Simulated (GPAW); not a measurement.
# Cu (Fm-3m) in GPAW: further runs

Aim: see how the results for Cu move with the level of theory and the settings. Levels: revPBE, BLYP, r2SCAN, optB88-vdW, PW91+D3(BJ). Tasks: band structure, equation of state.

Program: GPAW 26.7.0. These are calculated values, not measurements. Logs are shortened: lines on timing, memory, paths and dates and some standing lists are left out, and cuts for length are marked. The log counts tension as positive stress, the text compression.

**1. The structure**

It takes space group Fm-3m (No. 225, cubic). The conventional cell has a = 3.615 Å, b = 3.615 Å, c = 3.615 Å, α = 90.00°, β = 90.00°, γ = 90.00°. Around Cu (site symmetry m-3m) lie 12 Cu at 2.56 Å.

**2. Band structure, revPBE**

Contents of run.py:

```python
from ase import Atoms
from ase.dft.bandgap import bandgap
from ase.io import write
from ase.units import GPa
from gpaw import GPAW, PW

atoms = Atoms(['Cu'],
              cell=[[0.0, 1.8075, 1.8075],
                    [1.8075, 0.0, 1.8075],
                    [1.8075, 1.8075, 0.0]],
              scaled_positions=[[0.0, 0.0, 0.0]],
              pbc=True)

calc = GPAW(mode=PW(600),
            xc='revPBE',
            kpts={'size': (13, 13, 13), 'gamma': True},
            occupations={'name': 'fermi-dirac', 'width': 0.05},
            nbands=14,
            convergence={'density': 1e-05, 'energy': 1e-05},
            maxiter=150,
            txt='gpaw.txt')
atoms.calc = calc
energy = atoms.get_potential_energy()
forces = atoms.get_forces()
stress = atoms.get_stress()
calc.write('gs.gpw')
write('result.traj', atoms)
print(f'Energy: {energy:.6f} eV')
print('Forces (eV/A):')
print(forces.round(4))
print('Stress (GPa):', (stress / GPa).round(3))
print('Fermi level:', round(calc.get_fermi_level(), 4), 'eV')
print(f'Gap: {bandgap(calc)[0]:.4f} eV, direct: {bandgap(calc, direct=True)[0]:.4f} eV')

path = atoms.cell.bandpath('GXWKGLUWLK,UX', npoints=100, eps=1e-4)
bs_calc = calc.fixed_density(kpts=path, symmetry='off', nbands=21,
                             convergence={'bands': 'CBM+6.0', 'eigenstates': 1e-6}, txt='bands.txt')
bs = bs_calc.band_structure()
bs.write('bs.json')
print(f'Gap on the path: {bandgap(bs_calc)[0]:.4f} eV')
```

Potentials or basis: the program's PAW data sets (release 1.2.1) made for this functional, pw.

Started as:

```sh
$ OMP_NUM_THREADS=1 python run.py
```

gpaw.txt:

```text
__  _  _
 | _ |_)|_||  |
 |__||  | ||/\| - 26.7.0

Input parameters:
  mode=PW(ecut=600.0),
  convergence={'density': 1e-05, 'energy': 1e-05},
  kpts=MonkhorstPack(size=(13, 13, 13), gamma=True),
  maxiter=150,
  nbands=14,
  occupations=Occupations(name='fermi-dirac', width=0.05),
  xc=XC(name='revPBE')

Diagonalizing LCAO Hamiltonian
Converting LCAO to pw mode

       Cu

Atoms  # Å, Bohr magnetons
|   | symbol |        x |        y |        z |    initial magnetic moments |
|---|--------|----------|----------|----------|-----------------------------|
| 0 |     Cu | 0.000000 | 0.000000 | 0.000000 | ( 0.0000,  0.0000,  0.0000) |

Unit cell  # Å
| periodic |        x |        y |        z |  lengths |    angles |
|----------|----------|----------|----------|----------|-----------|
|      yes | 0.000000 | 1.807500 | 1.807500 | 2.556191 | 60.000000 |
|      yes | 1.807500 | 0.000000 | 1.807500 | 2.556191 | 60.000000 |
|      yes | 1.807500 | 1.807500 | 0.000000 | 2.556191 | 60.000000 |

Number of symmetries: 48
Symmetry operations  # r_c * U_cc + t_c -> r_c
|    | kind |            matrix            |
|----|------|------------------------------|
|  0 |  σ   |  1, 0, 0,  1, 0,-1,  1,-1, 0 |
|  1 |  C2  |  1, 0, 0,  1,-1, 0,  1, 0,-1 |
|  2 |  E   |  1, 0, 0,  0, 1, 0,  0, 0, 1 |
|  3 |  σ   |  1, 0, 0,  0, 0, 1,  0, 1, 0 |
|  4 |  C4  |  1, 0,-1,  1, 0, 0,  1,-1, 0 |
|  5 |  S6  |  1, 0,-1,  1,-1, 0,  1, 0, 0 |
|  6 |  σ   |  1, 0,-1,  0, 1,-1,  0, 0,-1 |
|  7 |  C3  |  1, 0,-1,  0, 0,-1,  0, 1,-1 |
|  8 |  S6  |  1,-1, 0,  1, 0, 0,  1, 0,-1 |
|  9 |  C4  |  1,-1, 0,  1, 0,-1,  1, 0, 0 |
| 10 |  C3  |  1,-1, 0,  0,-1, 1,  0,-1, 0 |
| 11 |  σ   |  1,-1, 0,  0,-1, 0,  0,-1, 1 |
| 12 |  σ   |  0, 1, 0,  1, 0, 0,  0, 0, 1 |
| 13 |  C4  |  0, 1, 0,  0, 1,-1, -1, 1, 0 |
| 14 |  C3  |  0, 1, 0,  0, 0, 1,  1, 0, 0 |
| 15 |  S6  |  0, 1, 0, -1, 1, 0,  0, 1,-1 |
| 16 |  C2  |  0, 1,-1,  1, 0,-1,  0, 0,-1 |
| 17 |  σ   |  0, 1,-1,  0, 1, 0, -1, 1, 0 |
| 18 |  S4  |  0, 1,-1,  0, 0,-1,  1, 0,-1 |
| 19 |  C4  |  0, 1,-1, -1, 1, 0,  0, 1, 0 |
| 20 |  C3  |  0, 0, 1,  1, 0, 0,  0, 1, 0 |
| 21 |  σ   |  0, 0, 1,  0, 1, 0,  1, 0, 0 |
| 22 |  S6  |  0, 0, 1,  0,-1, 1, -1, 0, 1 |
| 23 |  C4  |  0, 0, 1, -1, 0, 1,  0,-1, 1 |
| 24 |  S4  |  0, 0,-1,  1, 0,-1,  0, 1,-1 |
| 25 |  C3  |  0, 0,-1,  0, 1,-1,  1, 0,-1 |
| 26 |  C2  |  0, 0,-1,  0,-1, 0, -1, 0, 0 |
| 27 |  S6  |  0, 0,-1, -1, 0, 0,  0,-1, 0 |
| 28 |  S4  |  0,-1, 1,  1,-1, 0,  0,-1, 0 |
| 29 |  C4  |  0,-1, 1,  0, 0, 1, -1, 0, 1 |
| 30 |  C2  |  0,-1, 1,  0,-1, 0,  1,-1, 0 |
| 31 |  σ   |  0,-1, 1, -1, 0, 1,  0, 0, 1 |
| 32 |  C3  |  0,-1, 0,  1,-1, 0,  0,-1, 1 |
| 33 |  S6  |  0,-1, 0,  0, 0,-1, -1, 0, 0 |
| 34 |  S4  |  0,-1, 0,  0,-1, 1,  1,-1, 0 |
| 35 |  C2  |  0,-1, 0, -1, 0, 0,  0, 0,-1 |
| 36 |  C2  | -1, 1, 0,  0, 1, 0,  0, 1,-1 |
| 37 |  S6  | -1, 1, 0,  0, 1,-1,  0, 1, 0 |
| 38 |  S4  | -1, 1, 0, -1, 0, 1, -1, 0, 0 |
| 39 |  C3  | -1, 1, 0, -1, 0, 0, -1, 0, 1 |
| 40 |  S6  | -1, 0, 1,  0, 0, 1,  0,-1, 1 |
| 41 |  C2  | -1, 0, 1,  0,-1, 1,  0, 0, 1 |
| 42 |  C3  | -1, 0, 1, -1, 1, 0, -1, 0, 0 |
| 43 |  S4  | -1, 0, 1, -1, 0, 0, -1, 1, 0 |
| 44 |  C2  | -1, 0, 0,  0, 0,-1,  0,-1, 0 |
| 45 |  i   | -1, 0, 0,  0,-1, 0,  0, 0,-1 |
| 46 |  σ   | -1, 0, 0, -1, 1, 0, -1, 0, 1 |
| 47 |  C2  | -1, 0, 0, -1, 0, 1, -1, 1, 0 |

BZ-sampling:
  Number of BZ points: 2197
  Number of IBZ points: 84

  Monkhorst-Pack size: [13, 13, 13]
  Monkhorst-Pack shift: [0, 0, 0]

K-points  # in reciprocal-cell coordinates
|     |                                coordinates |     weight |
|-----|--------------------------------------------|------------|
|   0 | (  0.00000000,   0.00000000,   0.00000000) | 0.00045517 |
|   1 | (  0.07692308,   0.07692308,   0.00000000) | 0.00273100 |
|   2 | (  0.07692308,   0.07692308,   0.07692308) | 0.00364133 |
|   3 | (  0.15384615,   0.07692308,   0.07692308) | 0.00546199 |
|   4 | (  0.15384615,   0.15384615,   0.00000000) | 0.00273100 |
|   5 | (  0.15384615,   0.15384615,   0.07692308) | 0.01092399 |
|   6 | (  0.15384615,   0.15384615,   0.15384615) | 0.00364133 |
|   7 | (  0.23076923,   0.15384615,   0.07692308) | 0.01092399 |
|   8 | (  0.23076923,   0.15384615,   0.15384615) | 0.01092399 |
|   9 | (  0.23076923,   0.23076923,   0.00000000) | 0.00273100 |
| ... |                                            |            |
|  83 | (  0.46153846,   0.46153846,   0.46153846) | 0.00364133 |

Plane wave coefficients: 411
Cutoff: 600.0 eV

Spin-components: 1 (collinear spins)
Bands:           14
Projectors:      6
Spin-degeneracy: 2
Datatype:        complex128

Parallelization:
  kpt:    1
  domain: 1
  band:   1

Density:
  Valence electrons: 11.0
  Components: 1
  Grid points: [15 15 15]
  Charge: 0.0  # |e|

Potential:
  Grid points: [15 15 15]

species:
  Cu:
    name:    Copper
    Z:       29.0
    valence: 11
    core:    18
    charge:  0.0  # [|e|]
    compensation charges:
      type: gauss
      rc: 0.33  # [Å]
      lmax: 2
    cutoffs:
      filter: 2.06  # [Å]
      core: 2.43  # [Å]
    projectors
    | kind |    occ | energy [eV] | rcut [Å] |
    |------|--------|-------------|----------|
    |   4s |  1.000 |      -4.507 |    1.164 |
    |   4p |  0.000 |      -0.684 |    1.164 |
    |   3d | 10.000 |      -4.958 |    1.058 |
    |    s |        |      22.704 |    1.164 |
    |    p |        |      26.527 |    1.164 |
    |    d |        |      22.253 |    1.058 |

    Using partial waves for Cu as LCAO basis

Reference energy: -45025.542991  # eV

eigensolver:
  PPCG
  Converge bands: occupied
  niter=2

density mixing:
  MSR1-Mixer
  Pratt-step length: 0.05
  Maximum mixing coefficient: 0.75
  Old densities: 10
  SVD Regularization: 0.005
  Good broyden scale: 1.0
  Trust region scale: 1.0
  Backstep threshold: 4.0
  History deletion threshold: 6.0
  Fourier metric: weight=20.0, sigma=0.015

occupation numbers:
  Fermi-Dirac:
    width: 0.0500  # eV

poisson solver:
  ecut: 4800.0  # eV

xc functional:
  name: revPBE with 2 nearest neighbor stencil

convergence criteria:
- Maximum integral of absolute [dens]ity change: 1e-05 electrons / valence electron
- Maximum [total energy] change in last 3 cyles: 1e-05 eV / valence electron
- Maximum integral of absolute [eigenst]ate change: 4e-08 eV^2 / valence electron
maximum number of iterations: 150

SCF iterations
|iter     | |      energy | eigst |  dens |
|---------|-|-------------|-------|-------|
|iter:   1| |   -4.193749 | -0.41 |       |
|iter:   2| |   -3.835489 | -3.03 | -0.90 |
|iter:   3| |   -3.285612 | -2.03 | -1.00 |
|iter:   4| |   -3.277258 | -4.05 | -1.78 |
|iter:   5| |   -3.271357 | -3.44 | -1.95 |
|iter:   6| |   -3.271361 | -6.52 | -3.47 |
|iter:   7| |   -3.271357c| -6.09 | -3.52 |
|iter:   8| |   -3.271357c| -8.89c| -4.60 |
|iter:   9| |   -3.271357c| -8.66c| -5.27c|

Converged in 9 steps
Energy contributions relative to reference atoms: (reference = -45025.542991)

Energy contributions:
  Kinetic:         -12.144198
  Coulomb:           9.525625
  Zero:              0.061890
  External:          0.000000
  Xc:               -0.713304
  Entropy:          -0.002739
  Spinorbit:         0.000000
  ----------------------------
  Free energy:      -3.272726
  Extrapolated:     -3.271357

dipole moment: (-7.860662, -7.860662, -7.860662)  # |e|*Ang

Fermi level: 8.336
Eigenvalues  # (at kpt = [0.000, 0.000, 0.000])
| band index |      eig [eV] | occ [0-2] |
|------------|---------------|-----------|
|          0 |        -1.209 |     2.000 |
|          1 |         5.134 |     2.000 |
|          2 |         5.134 |     2.000 |
|          3 |         5.134 |     2.000 |
|          4 |         5.949 |     2.000 |
|          5 |         5.949 |     2.000 |
|          6 |        31.035 |     0.000 |
|          7 |        33.559 |     0.000 |
|          8 |        33.559 |     0.000 |
|          9 |        33.559 |     0.000 |
|         10 |        35.798 |     0.000 |
|         11 |        35.798 |     0.000 |
|         12 |        35.798 |     0.000 |
|         13 |        39.560 |     0.000 |

No gap
No difference between direct/indirect transitions

Forces  # eV/Ang
|       x |        y |       z |
|---------|----------|---------|
| 0.00000 | -0.00000 | 0.00000 |  # Cu   0

Stress tensor  # eV/Ang^3
|         x |         y |         z |
|-----------|-----------|-----------|
| -0.043194 |  0.000000 |  0.000000 |
|  0.000000 | -0.043194 |  0.000000 |
|  0.000000 |  0.000000 | -0.043194 |

# Writing to gs.gpw (mode='')
```

It took 17 s on 1 thread of Arm Neoverse V1, shared host; peak memory 0.19 GiB.

What came out:

```yaml
Free_energy: -3.2727 eV
Pressure: 6.9 GPa
Band_gap_along_the_path: none (metal or under the smearing width)
```

Levels at the corners of the path, in eV from the Fermi level:
| point | band 3 | band 4 | band 5 | band 6 | band 7 |
| --- | --- | --- | --- | --- | --- |
| Γ | -3.20 | -3.20 | -2.39 | -2.39 | 22.70 |
| X | -1.84 | -1.67 | -1.67 | 1.31 | 6.97 |
| W | -3.71 | -2.43 | -1.67 | 6.04 | 6.04 |
| K | -2.95 | -2.25 | -1.87 | 4.16 | 5.57 |
| Γ | -3.20 | -3.20 | -2.39 | -2.39 | 22.70 |
| L | -3.24 | -1.82 | -1.82 | -1.21 | 3.62 |
| U | -2.95 | -2.25 | -1.87 | 4.16 | 5.57 |
| W | -3.71 | -2.43 | -1.67 | 6.04 | 6.04 |
| L | -3.24 | -1.82 | -1.82 | -1.21 | 3.62 |
| K | -2.95 | -2.25 | -1.87 | 4.16 | 5.57 |
| U | -2.95 | -2.25 | -1.87 | 4.16 | 5.57 |
| X | -1.84 | -1.67 | -1.67 | 1.31 | 6.97 |

Caveat: with these Cu and Au data sets, volumes or pressures lay over 1.5 % or 2 GPa off other programs in two to four cells of ten.

(Part 1 of 3 ends here.)
